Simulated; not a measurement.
**Self-consistent states of MnSe (F-43m)**

Computed with an electronic-structure code (plane waves, PAW): PBE+U, U_eff = 3.0 eV (Dudarev form) on Mn d, fully localised double counting, 420 eV, PAW set soft_2, 6×6×6 mesh, Gaussian smearing of 0.05 eV.

```xyz
2
Lattice="0.0000 2.9100 2.9100 2.9100 0.0000 2.9100 2.9100 2.9100 0.0000" Properties=species:S:1:pos:R:3 pbc="T T T"
Mn    0.0000    0.0000    0.0000
Se    4.3650    4.3650    4.3650
```

The structure is that of a cell as deposited in COD, unrelaxed.

Cell and atoms stay fixed, and the cell was started in 7 ways, with spin–orbit coupling. The starts were built for 5 d electrons on Mn, a formal count that the converged states needn't keep. Starting moments of the plain starts: Mn1 (5.00, 0.00, 0.00) μB (atoms counted from 1).

Energies count from the lowest free state found. A natural orbital (eigenvector of a shell's occupation matrix) is counted as filled above 0.75 (0.9 in a metal) and as partly filled from 0.35 up to that; ↑ and ↓ are the spin channels.

```csv
state,reached from,ΔE (meV/atom),gap (eV),P (GPa),cell spin moment (μB),site spin moments (μB; Gaussian-weighted where vectors),shell filling,orbital moments of the shells (μB),Hubbard energy (eV/cell),flags
1,"random orbitals: pairs of harmonics, lower spin (4+1 electrons) (draw 8); random orbitals: random mixtures, one electron more (draw 7); random orbitals: single harmonics, lower spin (4+1 electrons) (draw 4); 4 more",0.0,0.65,5.8,5.00,"Mn1 (1.75, 3.84, 0.00)","Mn 5 filled of 10 spin orbitals, 5.27 e","Mn1 (0.00, 0.01, 0.00)",0.45,occupations loosely converged
```

The lowest free state (state 1) has a gap of 0.65 eV. Its natural occupations are Mn1 spinors: 0.03 0.03 0.08 0.08 0.08 0.99 0.99 0.99 1.00 1.00. Since all bands are wholly filled or empty, the fractional occupations (0.08) come from mixing of the shell with the neighbours' orbitals (covalency), not from partly filled bands. The Hubbard potential on a natural orbital is U(½ − λ), so on Mn1 an orbital at λ = 0.99 is pushed 2.7 eV below one at λ = 0.08 of the same shell (U × 0.91). The gap is 0.65 eV; it is smaller, since bands have width and a band edge can belong to other orbitals than these. The crystal field splits d orbitals too, which this count leaves out.

All 7 free starts end within 3 meV/atom of the lowest, so here the result hardly hangs on the start.

With one Mn ion in the cell, Mn moments can't oppose each other.

In the lowest free state the fixed cell carries a pressure of 5.8 GPa (the cell is smaller than this level of theory would relax to); relaxing would change energies and could change the order of close states.

A still lower state can't be excluded. The value of U was drawn from a range and not derived for this compound; another value can change gaps, moments and the order of states. A gap on the mesh alone may shrink between mesh points.

Timing: 11 timed runs behind this (inputs of 2 atoms) needed 31 s to 8.9 min of wall time each (median 44 s), on 2 threads of Arm Neoverse V1. Launch command: `dft run input.yaml --threads 2 --pin off --max-ram 3072MiB --backend cpu --events-out ev --progress --plain --runs-dir out`. The hosts were shared, so the times are rough. The program was a development build.
